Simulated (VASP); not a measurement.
# TaC (Fm-3m) in VASP: notebook, part 3 of 3

VASP 6.6.1.

## 5. Phonons, LDA

The input, POSCAR:

```
TaC
1.0
    0.0000000000      2.2230000000      2.2230000000
    2.2230000000      0.0000000000      2.2230000000
    2.2230000000      2.2230000000      0.0000000000
Ta C
1 1
Direct
    0.0000000000      0.0000000000      0.0000000000
    0.5000000000      0.5000000000      0.5000000000
```

The input, INCAR.step1:

```
PREC = Accurate ; ENCUT = 600
EDIFF = 1E-8 ; ISMEAR = 0
SIGMA = 0.02 ; LREAL = False
LASPH = True ; NELM = 60
ALGO = Fast ; ISIF = 3
LWAVE = False ; LCHARG = False
IBRION = 2 ; NSW = 40
EDIFFG = -0.002
```

The input, INCAR.step2:

```
PREC = Accurate ; ENCUT = 600
EDIFF = 1E-8 ; ISMEAR = 0
SIGMA = 0.02 ; LREAL = False
LASPH = True ; NELM = 60
ALGO = Fast ; ISIF = 2
LWAVE = False ; LCHARG = False
IBRION = 6 ; NFREE = 2
POTIM = 0.015 ; NSW = 1
```

The input, KPOINTS:

```
regular mesh
0
Gamma
  7 7 7
```

Potentials or basis: VASP PAW LDA potentials, release 64 (Ta_pv, C).

On the command line:

```console
cat potpaw_LDA.64/Ta_pv/POTCAR potpaw_LDA.64/C/POTCAR > POTCAR
cp INCAR.step1 INCAR
mpirun -np 1 vasp_std > vasp.out
cp CONTCAR POSCAR
cp INCAR.step2 INCAR
mpirun -np 1 vasp_std > vasp.out
```

OUTCAR:

```text
PREC = Accurate
   ENCUT = 600
   EDIFF = 1E-8
   ISMEAR = 0
   LREAL = False
   LASPH = True
   NELM = 60
   ISIF = 2
   IBRION = 6
   NFREE = 2
   POTIM = 0.015
   NSW = 1

 ion  position               nearest neighbor table
   1  0.000  0.000  0.000-   2 2.21   2 2.21   2 2.21   2 2.21   2 2.21   2 2.21
   2  0.500  0.500  0.500-   1 2.21   1 2.21   1 2.21   1 2.21   1 2.21   1 2.21

  LATTYP: Found a face centered cubic cell.
 ALAT       =     4.4206093438

  Lattice vectors:

 A1 = (   0.0000000000,   2.2103046719,   2.2103046719)
 A2 = (   2.2103046719,   0.0000000000,   2.2103046719)
 A3 = (   2.2103046719,   2.2103046719,   0.0000000000)

Analysis of symmetry for initial positions (statically):
=====================================================================
[... 676 lines left out ...]
  -------------------------------------------------------------------------------------
  Total        0.0204914      0.0021541      0.0021541     -0.0000000     -0.0000000      0.0000000
  in kB        1.5201840      0.1598030      0.1598030     -0.0000000     -0.0000000      0.0000000
  external PRESSURE =       0.6132633 kB  Pullay stress =       0.0000000 kB
[... 17 lines left out ...]
  FREE ENERGIE OF THE ION-ELECTRON SYSTEM (eV)
  ---------------------------------------------------
  free  energy   TOTEN  =       -24.2919888019 eV

  energy  without entropy=      -24.2912263366  energy(sigma->0) =      -24.29160757

 INTERNAL STRAIN TENSORS FROM DISPLACED ATOMS
 ============================================

 INTERNAL STRAIN TENSOR FOR ION    1 for displacements in x,y,z  (eV/Angst):
          X           Y           Z          XY          YZ          ZX
  --------------------------------------------------------------------------------
  x     0.00000     0.00000     0.00000     0.00000     0.00000     0.00000
  y     0.00000     0.00000     0.00000     0.00000     0.00000     0.00000
  z     0.00000     0.00000     0.00000     0.00000     0.00000     0.00000

 INTERNAL STRAIN TENSOR FOR ION    2 for displacements in x,y,z  (eV/Angst):
          X           Y           Z          XY          YZ          ZX
  --------------------------------------------------------------------------------
  x     0.00000     0.00000     0.00000     0.00000     0.00000     0.00000
  y     0.00000     0.00000     0.00000     0.00000     0.00000     0.00000
  z     0.00000     0.00000     0.00000     0.00000     0.00000     0.00000

 Eigenvectors and eigenvalues of the dynamical matrix
 ----------------------------------------------------

   1 f  =   17.131202 THz   107.638516 2PiTHz  571.435384 cm-1    70.848926 meV
             X         Y         Z           dx          dy          dz
      0.000000  0.000000  0.000000     0.000000    0.249539    0.000000
      2.210305  2.210305  2.210305     0.000000   -0.968365    0.000000
[... 21 lines left out ...]
   6 f/i=    0.000829 THz     0.005209 2PiTHz    0.027654 cm-1     0.003429 meV
             X         Y         Z           dx          dy          dz
      0.000000  0.000000  0.000000     0.000000    0.000000    0.968365
      2.210305  2.210305  2.210305     0.000000    0.000000    0.249539

 ELASTIC MODULI CONTR FROM IONIC RELAXATION (kBar)
 Direction    XX          YY          ZZ          XY          YZ          ZX
 --------------------------------------------------------------------------------
 XX           0.0000      0.0000      0.0000      0.0000      0.0000      0.0000
 YY           0.0000      0.0000      0.0000      0.0000      0.0000      0.0000
 ZZ           0.0000      0.0000      0.0000      0.0000      0.0000      0.0000
 XY           0.0000      0.0000      0.0000      0.0000      0.0000      0.0000
 YZ           0.0000      0.0000      0.0000      0.0000      0.0000      0.0000
 ZX           0.0000      0.0000      0.0000      0.0000      0.0000      0.0000
 --------------------------------------------------------------------------------
```

Run time: 1.9 min. Hardware: 1 thread of AMD EPYC 7R43 (Zen 3), shared host; peak memory 0.12 GiB.

What came out:

```
Relaxed volume                                          : 10.80 Å³/atom
Relaxed cell                                            : a = 3.126 Å, b = 3.126 Å, c = 3.126 Å, α = 60.00°, β = 60.00°, γ = 60.00°
Space group after relaxing (to 0.05 Å)                  : Fm-3m (No. 225)
Highest phonon frequency at Γ, LO-TO splitting left out : 571 cm⁻¹
```

The path:
```csv
step,energy change (eV),largest force (eV/Å),pressure (GPa),volume (Å³)
1,0.0000,0.0000,-5.92,21.97
2,0.0375,0.0000,16.56,20.70
3,-0.0070,0.0000,-0.11,21.60
4,-0.0070,0.0000,0.02,21.60
```

Final structure:
```
Ta C
1.0
     0.00000    2.21030    2.21030
     2.21030    0.00000    2.21030
     2.21030    2.21030    0.00000
Ta C
1 1
Direct
  0.00000 0.00000 0.00000
  0.50000 0.50000 0.50000
```

Phonon frequencies in cm⁻¹ (negative: imaginary):
| q point | frequencies |
| --- | --- |
| (0.000, 0.000, 0.000) | 0 0 0 571 571 571 |

The run has no spin-orbit coupling, so splittings on Ta are missing.

## 6. Elastic constants, LDA

POSCAR is that of step 5.

The input, INCAR.step1:

```
SYSTEM = TaC
PREC = Accurate
ENCUT = 600
EDIFF = 1E-8
ISMEAR = 0
SIGMA = 0.02
LREAL = .False.
LASPH = .True.
NELM = 100
ALGO = Normal
ISIF = 3
LWAVE = .False.
LCHARG = .False.
GGA = CA
IBRION = 2
NSW = 40
EDIFFG = -0.002
```

The input, INCAR.step2:

```
SYSTEM = TaC
PREC = Accurate
ENCUT = 600
EDIFF = 1E-8
ISMEAR = 0
SIGMA = 0.02
LREAL = .False.
LASPH = .True.
NELM = 100
ALGO = Normal
ISIF = 3
LWAVE = .False.
LCHARG = .False.
GGA = CA
IBRION = 6
NFREE = 2
POTIM = 0.015
NSW = 1
```

The input, KPOINTS:

```
regular mesh
0
Gamma
  7 7 7
  0 0 0
```

Potentials or basis: VASP PAW LDA potentials, release 64 (Ta_pv, C).

On the command line:

```console
cat potpaw_LDA.64/Ta_pv/POTCAR potpaw_LDA.64/C/POTCAR > POTCAR
cp INCAR.step1 INCAR
mpirun -np 1 vasp_std > vasp.out
cp CONTCAR POSCAR
cp INCAR.step2 INCAR
mpirun -np 1 vasp_std > vasp.out
```

Wall time 6.3 min (1 thread of AMD EPYC 7R43 (Zen 3), shared host); peak memory 0.15 GiB.

The run converged. Its results:

```yaml
Relaxed_volume: 10.80 Å³/atom
Relaxed_cell: a = 3.126 Å, b = 3.126 Å, c = 3.126 Å, α = 60.00°, β = 60.00°, γ = 60.00°
Space_group_after_relaxing_to_0.05_Å: Fm-3m (No. 225)
Elastic_constants_C11_C12_C44: 806, 137, 138 GPa
Voigt_bulk_modulus: 360 GPa
Highest_phonon_frequency_at_Γ_LO-TO_splitting_left_out: 571 cm⁻¹
```

Step by step:
| step | energy change (eV) | largest force (eV/Å) | pressure (GPa) | volume (Å³) |
| --- | --- | --- | --- | --- |
| 1 | 0.0000 | 0.0000 | -5.93 | 21.97 |
| 2 | 0.0376 | 0.0000 | 16.58 | 20.70 |
| 3 | -0.0070 | 0.0000 | -0.10 | 21.60 |
| 4 | -0.0070 | 0.0000 | 0.02 | 21.60 |

Final structure:
```
CELL_PARAMETERS angstrom
0.00000 2.21030 2.21030
2.21030 0.00000 2.21030
2.21030 2.21030 0.00000
ATOMIC_POSITIONS crystal
Ta 0.00000 0.00000 0.00000
C 0.50000 0.50000 0.50000
```

Phonon frequencies in cm⁻¹ (negative: imaginary):
| q point | frequencies |
| --- | --- |
| (0.000, 0.000, 0.000) | 0 0 0 571 571 571 |

Elastic tensor in Voigt notation (GPa, in the Cartesian axes of the cell as first typed):
```
806 137 137   0   0   0
137 806 137   0   0   0
137 137 806   0   0   0
  0   0   0 138   0   0
  0   0   0   0 138   0
  0   0   0   0   0 138
```

Clamped-ion elastic tensor (GPa):
```
806 137 137   0   0   0
137 806 137   0   0   0
137 137 806   0   0   0
  0   0   0 138   0   0
  0   0   0   0 138   0
  0   0   0   0   0 138
```

The run has no spin-orbit coupling, so splittings on Ta are missing.

## 7. The reference run

An earlier run on the cell as given: functional PBE; potentials or basis VASP PAW PBE potentials, release 64 (Ta_pv, C); cutoff 520 eV; k mesh 10 × 10 × 10; occupations fermi-dirac, width 0.05 eV; no spin polarisation.

- Pressure: 7.3 GPa
- Band gap on the k mesh: none (metal or under the smearing width)

## 8. Summary

```tsv
task	level	potentials or basis	cell	k mesh	cutoff (eV)	smearing	k mesh for the DOS	occupations for the DOS	ions in elastic constants	gap on the mesh (eV)	pressure (GPa)
density of states	LDA	VASP PAW LDA potentials, release 64 (Ta_pv, C)	as given	10 × 10 × 10	520	gaussian 0.02 eV	15 × 15 × 15	tetrahedron	-	-	-
electric field gradients	LDA	VASP PAW LDA potentials, release 64 (Ta_pv, C)	as given	10 × 10 × 10	520	gaussian 0.02 eV	-	-	-	none	-5.9
core levels	LDA	VASP PAW LDA potentials, release 64 (Ta_pv, C)	as given	10 × 10 × 10	520	gaussian 0.02 eV	-	-	-	none	-5.9
phonons	LDA	VASP PAW LDA potentials, release 64 (Ta_pv, C)	relaxed	7 × 7 × 7	600	gaussian 0.02 eV	-	-	-	-	-
elastic constants	LDA	VASP PAW LDA potentials, release 64 (Ta_pv, C)	relaxed	7 × 7 × 7	600	gaussian 0.02 eV	-	-	relaxed	-	-
single point	PBE	VASP PAW PBE potentials, release 64 (Ta_pv, C)	as given	10 × 10 × 10	520	fermi-dirac 0.05 eV	-	-	-	none	7.3
```

Alike in all rows: no spin polarisation.

Caveats: tetrahedron occupations give inexact forces and stress in metals (some runs).

Total energies depend on the potentials used, so only differences within one code and one set of settings carry meaning.
